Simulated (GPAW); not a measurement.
# Ru (P6_3/mmc) in GPAW: notebook, part 2 of 2

GPAW 26.7.0.

**4. Relaxation of cell and atoms, SCAN+D3(BJ), target pressure 20 GPa, at which the enthalpy is minimised**

run.py

```python
from ase.calculators.mixing import SumCalculator
from ase.filters import FrechetCellFilter
from ase.io import write
from ase.optimize import LBFGS
from ase.spacegroup import crystal
from ase.units import GPa
from dftd3.ase import DFTD3
from gpaw import GPAW, PW

# Ru 2c
atoms = crystal(['Ru'],
                basis=[[0.6666666667, 0.3333333333, 0.75]],
                spacegroup=194, setting=1,  # P6_3/mmc
                cellpar=[2.7058, 2.7058, 4.2819, 90.0, 90.0, 120.0],
                primitive_cell=True)

calc = GPAW(mode=PW(600),
            xc='MGGA_X_SCAN+MGGA_C_SCAN',
            kpts={'size': (8, 8, 5), 'gamma': True},
            occupations={'name': 'fermi-dirac', 'width': 0.05},
            nbands=29,
            convergence={'density': 1e-05, 'energy': 1e-05},
            maxiter=150,
            txt='gpaw.txt')
atoms.calc = SumCalculator([calc, DFTD3(method='scan', damping='d3bj')])
opt = LBFGS(FrechetCellFilter(atoms, scalar_pressure=20 * GPa), trajectory='relax.traj', logfile='-')
done = opt.run(fmax=0.02, steps=100)
calc.write('gs.gpw')
write('result.traj', atoms)
print('Converged:', done)
print('Cell:', atoms.cell.cellpar().round(4))
print('Volume:', round(atoms.get_volume(), 4))
print(atoms.get_scaled_positions().round(5))
```

Potentials or basis: GPAW PAW data sets (gpaw-data 1.2.1), pw.

On the command line:

```console
$ OMP_NUM_THREADS=1 python run.py
```

gpaw.txt:

```text
__  _  _
 | _ |_)|_||  |
 |__||  | ||/\| - 26.7.0

Input parameters:
  mode=PW(ecut=600.0),
  convergence={'density': 1e-05, 'energy': 1e-05},
  kpts=MonkhorstPack(size=(8, 8, 5), gamma=True),
  maxiter=150,
  nbands=29,
  occupations=Occupations(name='fermi-dirac', width=0.05),
  xc=XC(name='MGGA_X_SCAN+MGGA_C_SCAN')

Diagonalizing LCAO Hamiltonian
Converting LCAO to pw mode

          Ru

        Ru

Atoms  # Å, Bohr magnetons
|   | symbol |         x |        y |        z |    initial magnetic moments |
|---|--------|-----------|----------|----------|-----------------------------|
| 0 |     Ru |  1.352900 | 0.781097 | 3.211425 | ( 0.0000,  0.0000,  0.0000) |
| 1 |     Ru | -0.000000 | 1.562194 | 1.070475 | ( 0.0000,  0.0000,  0.0000) |

Unit cell  # Å
| periodic |         x |        y |        z |  lengths |     angles |
|----------|-----------|----------|----------|----------|------------|
|      yes |  2.705800 | 0.000000 | 0.000000 | 2.705800 |  90.000000 |
|      yes | -1.352900 | 2.343292 | 0.000000 | 2.705800 |  90.000000 |
|      yes |  0.000000 | 0.000000 | 4.281900 | 4.281900 | 120.000000 |

Number of symmetries: 12
Symmetry operations  # r_c * U_cc + t_c -> r_c
|    | kind |            matrix            |
|----|------|------------------------------|
|  0 |  σ   |  1, 1, 0,  0,-1, 0,  0, 0, 1 |
|  1 |  S6  |  1, 1, 0, -1, 0, 0,  0, 0,-1 |
|  2 |  E   |  1, 0, 0,  0, 1, 0,  0, 0, 1 |
|  3 |  C2  |  1, 0, 0, -1,-1, 0,  0, 0,-1 |
|  4 |  C2  |  0, 1, 0,  1, 0, 0,  0, 0,-1 |
|  5 |  C3  |  0, 1, 0, -1,-1, 0,  0, 0, 1 |
|  6 |  S6  |  0,-1, 0,  1, 1, 0,  0, 0,-1 |
|  7 |  σ   |  0,-1, 0, -1, 0, 0,  0, 0, 1 |
|  8 |  σ   | -1, 0, 0,  1, 1, 0,  0, 0, 1 |
|  9 |  i   | -1, 0, 0,  0,-1, 0,  0, 0,-1 |
| 10 |  C3  | -1,-1, 0,  1, 0, 0,  0, 0, 1 |
| 11 |  C2  | -1,-1, 0,  0, 1, 0,  0, 0,-1 |
[... 160 lines left out ...]
|         23 |        32.752 |     0.000 |
|         24 |        37.568 |     0.000 |
|        ... |               |           |
|         28 |        39.756 |     0.000 |

No gap
No difference between direct/indirect transitions

Stress tensor  # eV/Ang^3
|         x |        y |        z |
|-----------|----------|----------|
|  0.029239 | 0.000000 | 0.000000 |
| -0.000000 | 0.029239 | 0.000000 |
|  0.000000 | 0.000000 | 0.042345 |

Forces  # eV/Ang
|        x |       y |        z |
|----------|---------|----------|
| -0.00000 | 0.00000 |  0.00006 |  # Ru   0
| -0.00000 | 0.00000 | -0.00006 |  # Ru   1

Interpolating wave functions to new cell

          Ru

        Ru

Atoms  # Å, Bohr magnetons
|   | symbol |         x |        y |        z |    initial magnetic moments |
|---|--------|-----------|----------|----------|-----------------------------|
| 0 |     Ru |  1.331108 | 0.768516 | 3.155688 | ( 0.0000,  0.0000,  0.0000) |
| 1 |     Ru | -0.000000 | 1.537031 | 1.051895 | ( 0.0000,  0.0000,  0.0000) |
[... 190 lines left out ...]
Stress tensor  # eV/Ang^3
|         x |         y |         z |
|-----------|-----------|-----------|
| -0.080682 |  0.000000 |  0.000000 |
|  0.000000 | -0.080682 |  0.000000 |
|  0.000000 |  0.000000 | -0.078043 |

Forces  # eV/Ang
|        x |       y |        z |
|----------|---------|----------|
| -0.00000 | 0.00000 | -0.00007 |  # Ru   0
|  0.00000 | 0.00000 |  0.00007 |  # Ru   1

Interpolating wave functions to new cell

          Ru

        Ru

Atoms  # Å, Bohr magnetons
|   | symbol |         x |        y |        z |    initial magnetic moments |
|---|--------|-----------|----------|----------|-----------------------------|
| 0 |     Ru |  1.320330 | 0.762293 | 3.128998 | ( 0.0000,  0.0000,  0.0000) |
| 1 |     Ru | -0.000000 | 1.524586 | 1.043000 | ( 0.0000,  0.0000,  0.0000) |
[... 190 lines left out ...]
Stress tensor  # eV/Ang^3
|         x |         y |         z |
|-----------|-----------|-----------|
| -0.145337 |  0.000000 |  0.000000 |
|  0.000000 | -0.145337 | -0.000000 |
|  0.000000 | -0.000000 | -0.147872 |

Forces  # eV/Ang
|        x |        y |        z |
|----------|----------|----------|
|  0.00000 | -0.00000 |  0.00107 |  # Ru   0
| -0.00000 |  0.00000 | -0.00107 |  # Ru   1

Interpolating wave functions to new cell

          Ru

        Ru

Atoms  # Å, Bohr magnetons
|   | symbol |         x |        y |        z |    initial magnetic moments |
|---|--------|-----------|----------|----------|-----------------------------|
| 0 |     Ru |  1.321173 | 0.762780 | 3.131696 | ( 0.0000,  0.0000,  0.0000) |
| 1 |     Ru | -0.000000 | 1.525559 | 1.043882 | ( 0.0000,  0.0000,  0.0000) |
[... 195 lines left out ...]
Stress tensor  # eV/Ang^3
|         x |         y |         z |
|-----------|-----------|-----------|
| -0.139718 |  0.000000 |  0.000000 |
|  0.000000 | -0.139718 | -0.000000 |
|  0.000000 | -0.000000 | -0.141039 |

Forces  # eV/Ang
|        x |        y |        z |
|----------|----------|----------|
| -0.00000 |  0.00000 | -0.00025 |  # Ru   0
|  0.00000 | -0.00000 |  0.00025 |  # Ru   1

# Writing to gs.gpw (mode='')
```

Results:

| Quantity | Value |
| --- | --- |
| Free energy | -62.7985 eV |
| Relaxed volume | 12.62 Å³/atom |
| Relaxed cell | a = 2.642 Å, b = 2.642 Å, c = 4.176 Å, α = 90.00°, β = 90.00°, γ = 120.00° |
| Space group after relaxing (to 0.05 Å) | P6_3/mmc (No. 194) |
| Energy change on relaxing (the enthalpy is what falls) | +33.0 meV/atom |
| Ionic steps | 4 |
| Pressure after relaxing | 20.0 GPa |
| Band gap on the k mesh | none (metal or under the smearing width) |
| Dispersion energy per atom | -0.194 eV |

Stress tensor (GPa, compression positive):
```
19.90  0.00  0.00
 0.00 19.90  0.00
 0.00  0.00 20.12
```

The path:
```csv
step,energy change (eV),largest force (eV/Å),pressure (GPa),volume (Å³)
1,0.0000,0.0001,-7.53,27.15
2,0.0103,0.0001,10.41,25.83
3,0.0729,0.0011,20.93,25.19
4,0.0659,0.0003,19.97,25.25
```

Final structure:
```yaml
crystal:
  lattice:
    - [2.64235, 0.00000, 0.00000]
    - [-1.32117, 2.28834, 0.00000]
    - [0.00000, 0.00000, 4.17558]
  atoms:
    - { symbol: Ru, position: [0.66667, 0.33333, 0.75000] }
    - { symbol: Ru, position: [0.33333, 0.66667, 0.25000] }
```

Caveat: the real-space grid changes only in steps as the cell moves; the PAW data sets were made with another functional, which shifts forces and pressure a little; pairwise dispersion overbinds metals, which lowers pressure and volume.

**5. Relaxation of cell and atoms, revTPSS+D3(BJ)**

run.py

```python
from ase.calculators.mixing import SumCalculator
from ase.filters import FrechetCellFilter
from ase.io import read, write
from ase.optimize import LBFGS
from dftd3.ase import DFTD3
from gpaw import GPAW, PW

atoms = read('POSCAR')

calc = GPAW(mode=PW(600),
            xc='MGGA_X_REVTPSS+MGGA_C_REVTPSS',
            kpts={'size': (8, 8, 5), 'gamma': True},
            occupations={'name': 'fermi-dirac', 'width': 0.05},
            nbands=29,
            convergence={'density': 1e-05, 'energy': 1e-05},
            eigensolver='davidson',
            maxiter=150,
            txt='gpaw.txt')
atoms.calc = SumCalculator([calc, DFTD3(method='revtpss', damping='d3bj')])
opt = LBFGS(FrechetCellFilter(atoms), trajectory='relax.traj', logfile='-')
done = opt.run(fmax=0.01, steps=100)
calc.write('gs.gpw')
write('result.traj', atoms)
print('Converged:', done)
print('Cell:', atoms.cell.cellpar().round(4))
print('Volume:', round(atoms.get_volume(), 4))
print(atoms.get_scaled_positions().round(5))
```

POSCAR

```
Ru
1.0
    2.7058000000      0.0000000000      0.0000000000
   -1.3529000000      2.3432915376      0.0000000000
    0.0000000000      0.0000000000      4.2819000000
Ru
2
Direct
    0.6666666667      0.3333333333      0.7500000000
    0.3333333333      0.6666666667      0.2500000000
```

On the command line:

```console
$ OMP_NUM_THREADS=1 python run.py
```

The run converged. Its results:

- Free energy: 10.6300 eV
- Relaxed volume: 12.96 Å³/atom
- Relaxed cell: a = 2.663 Å, b = 2.663 Å, c = 4.218 Å, α = 90.00°, β = 90.00°, γ = 120.00°
- Space group after relaxing (to 0.05 Å): P6_3/mmc (No. 194)
- Energy gained by relaxing: 30.9 meV/atom
- Ionic steps: 5
- Pressure after relaxing: 0.0 GPa
- Band gap on the k mesh: none (metal or under the smearing width)
- Dispersion energy per atom: -0.822 eV

Stress tensor (GPa, compression positive):
```
-0.12  0.00  0.00
 0.00 -0.12  0.00
 0.00  0.00  0.12
```

Step by step:
| step | energy change (eV) | largest force (eV/Å) | pressure (GPa) | volume (Å³) |
| --- | --- | --- | --- | --- |
| 1 | 0.0000 | 0.0003 | -15.77 | 27.15 |
| 2 | -0.0528 | 0.0003 | -6.54 | 26.38 |
| 3 | -0.0617 | 0.0000 | 0.46 | 25.88 |
| 4 | -0.0618 | 0.0003 | -0.01 | 25.91 |
| 5 | -0.0618 | 0.0002 | -0.04 | 25.91 |

Final structure:
```
Ru
1.0
     2.66330    0.00000    0.00000
    -1.33165    2.30648    0.00000
     0.00000    0.00000    4.21805
Ru
2
Direct
  0.66667 0.33333 0.75000
  0.33333 0.66667 0.25000
```

Levels at points of the mesh, in eV from the Fermi level:
```
           k point  band 13  band 14  band 15  band 16  band 17  band 18  band 19  band 20
(0.00, 0.00, 0.00)    -2.60    -2.05    -2.05    -1.48    -1.48     1.25     1.25     1.33
(0.50, 0.50, 0.00)    -2.21    -1.87    -1.61     1.56     2.01     2.07     4.36     6.56
```

Caveat: the real-space grid changes only in steps as the cell moves; the PAW data sets were made with another functional, which shifts forces and pressure a little; pairwise dispersion overbinds metals, which lowers pressure and volume.

**6. The runs side by side**

| level | cell | optimizer | fmax | max steps | target pressure | eigensolver | gap on the mesh (eV) | pressure (GPa) | relaxed volume (Å³/atom) |
| --- | --- | --- | --- | --- | --- | --- | --- | --- | --- |
| MS2 | relaxed | BFGS | 0.01 eV/Å | 100 | - | - | none | 0.1 | 13.33 |
| rSCAN | relaxed | FIRE | 0.02 eV/Å | 60 | - | - | none | 0.1 | 13.45 |
| SCAN+D3(BJ) | relaxed to 20 GPa | LBFGS | 0.02 eV/Å | 100 | 20 GPa | - | none | 20.0 | - |
| revTPSS+D3(BJ) | relaxed | LBFGS | 0.01 eV/Å | 100 | - | davidson | none | 0.0 | 12.96 |

Alike in all rows: task relaxation of cell and atoms; potentials or basis GPAW PAW data sets (gpaw-data 1.2.1), pw; no spin polarisation; k mesh 8 × 8 × 5; cutoff (eV) 600; smearing fermi-dirac 0.05 eV.

Caveats: the real-space grid changes only in steps as the cell moves; the PAW data sets were made with another functional, which shifts forces and pressure a little; pairwise dispersion overbinds metals, which lowers pressure and volume (some runs).

Absolute energies hang on the potentials; compare differences alone.
